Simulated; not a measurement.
## CuPd: the effect of functional

The system is CuPd.

```xyz
2
Lattice="1.3363 0.7715 4.1619 -1.3363 0.7715 4.1619 0.0000 -1.5430 4.1619" Properties=species:S:1:pos:R:3 pbc="T T T"
Pd    0.0000    0.0000    6.2429
Cu    0.0000    0.0000    0.0000
```

The cell comes from a database or a generator and needn't be the stable form of this composition.

The cell isn't the ideal one: volume scaled by 0.96.

Alike in all runs:

- Program: an electronic-structure code
- Task: single point
- Potentials or basis: built-in PAW
- k mesh: 11 × 11 × 11
- Occupations: fermi-dirac, width 0.05 eV
- Spin: no spin polarisation

| functional | cutoff | pressure (GPa) |
| --- | --- | --- |
| LDA | 420 eV (not typed: the program's choice for these potentials) | -2.8 |
| PBEsol | 420 eV (not typed: the program's choice for these potentials) | 3.5 |
| r2SCAN | 500 eV (not typed: the program's choice for these potentials) | ? |

Problem. What does the run with functional r2SCAN give?

Solution. Pressure 7.1 GPa.

Caveats: the PAW data sets come from PBE, with cores solved anew for the run's functional, which leaves a small shift of forces and pressure.

Wall-clock times with 2 atoms in the input: PBEsol single point, 6.6 s; LDA single point, 7.4 s; r2SCAN single point, 9.3 s. They ran on one thread of Intel Xeon at 2.3 GHz. The times give a sense of scale, and aren't a controlled comparison. The hosts were shared with other jobs. The program was a development build.
